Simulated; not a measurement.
**Debugging a calculation of Te$_{2}$Mo**

Intended: Te$_{2}$Mo, LDA, plane waves and PAW. The input:

```yaml
crystal:
  lattice:
    - [6.3616090156, 0.0, 0.0]
    - [0.0, 3.48040306, 0.0]
    - [-0.0857412231, 0.0, 36.1758904685]
  atoms:
    - { symbol: Te, position: [0.07915213, 0.75, 0.44347268] }
    - { symbol: Te, position: [0.92084787, 0.25, 0.55652732] }
    - { symbol: Te, position: [0.5707489, 0.25, 0.45929642] }
    - { symbol: Te, position: [0.4292511, 0.75, 0.54070358] }
    - { symbol: Mo, position: [0.81865244, 0.75, 0.50253463] }
    - { symbol: Mo, position: [0.18134756, 0.25, 0.49746537] }
basis:
  ecutwfc: 420
kpoints:
  mp_grid: { grid: [1, 1, 1] }
hamiltonian:
  xc: lda
scf:
  occupations: { method: gaussian, width: 0.1 }
output:
  forces: true
  stress: true
  eigenvalues: true
```

Command:

```bash
dft run input.yaml --threads 1 --pin off --max-ram 2560MiB --backend cpu --events-out ev --progress --plain --runs-dir out
```

The program printed (HF is the Harris–Foulkes energy, dr2 the density residual in eV):

```text
Pseudopotential: Te, paw, valence charge 16, recommended cutoff 420 eV (normal)
Pseudopotential: Mo, paw, valence charge 14, recommended cutoff 420 eV (normal)
Crystal: 6 atoms, lattice volume = 800.969 Å³
Basis set: ecut = 420 eV, 15635 PW (Γ)
Bands: 56, of which v1, the nominal top of the filled ones, is band 46 counted from 1 (45 counted from 0)
Symmetry: 4 space group operations
Space group: P21/m (ITA 11), of the structure as read, at distance tolerance 9.3e-5 Å
k-points: 1
PAW frozen core: Te, regenerated for the run's functional, and the local potential with it (the file was generated under x = pbe(κ = 0.804, μ = 0.2195), c = pbe(β = 0.0667))
PAW frozen core: Mo, regenerated for the run's functional, and the local potential with it (the file was generated under x = pbe(κ = 0.804, μ = 0.2195), c = pbe(β = 0.0667))
Initial density: superposition of atomic densities, corrected by the library's trained network
SCF iter   1: HF=-36989.453313 eV  Δρ=2.11e-2  dr2=7.82e0
SCF iter   2: HF=-36990.560889 eV  Δρ=3.73e-2  dr2=3.91e1  recentre
SCF iter   3: HF=-36988.775776 eV  Δρ=1.48e-2  dr2=4.54e0
SCF iter   4: HF=-36988.133706 eV  Δρ=4.42e-3  dr2=2.81e-1
automatic band count: iteration 4 solves 53 bands in place of 56: the levels show a gap, and the empty bands left out lie too high to hold charge; the band table lists the bands solved (type scf.n_extra_bands for more)
   ...
SCF iter   9: HF=-36988.070546 eV  Δρ=3.09e-5  dr2=2.61e-5
SCF iter  10: HF=-36988.070768 eV  Δρ=6.39e-6  dr2=2.79e-7
SCF iter  11: F=-36988.070768 eV  HF=-36988.070768 eV  Δρ=2.32e-6  dr2=3.66e-8
SCF 1 converged in 11 iterations: F = -36988.070768 eV  dr2 = 3.66e-8
SCF converged after 11 iterations
Free energy (F): -36988.070768 eV
E sigma→0 (E₀):  -36988.070750 eV
Entropy (-TS):   -0.000036 eV (-0.006 meV/atom)
Fermi energy:    -1.249572 eV
--- Forces (eV/Å), atoms counted from 1 ---
  atom   1  Te    -0.74225345     0.00000000     1.11736199
  atom   2  Te     0.74225345     0.00000000    -1.11736199
  atom   3  Te    -0.42004689     0.00000000     0.25092114
  atom   4  Te     0.42004689     0.00000000    -0.25092114
  atom   5  Mo     2.00787798     0.00000000     2.89002800
  atom   6  Mo    -2.00787798     0.00000000    -2.89002800
--- Stress (GPa, compression-positive) ---
       -1.316806       0.000000       0.928306
        0.000000       1.043488       0.000000
        0.928306       0.000000      -0.956802
  P = ⅓ Tr σ = -0.4100 GPa (-4.100 kbar)
```

Question: The run finished without an error. What is wrong all the same?

Answer: The fault is one k-point for a metal. One point can't sample a Fermi surface. The cure is a converged mesh.

The change to the input:

```diff
 kpoints:
-  mp_grid: { grid: [1, 1, 1] }
+  mp_grid: { grid: [6, 10, 1] }
```

With the mended input the run converges and gives a pressure of -0.89 GPa, a largest force of 0.479 eV/Å, no gap. The faulty run's energy lay 1.27 eV per atom higher.

The mended run took 86 s on 1 thread of Intel(R) Xeon(R) Processor @ 2.70GHz, on a shared host, peak memory 1.1 GiB.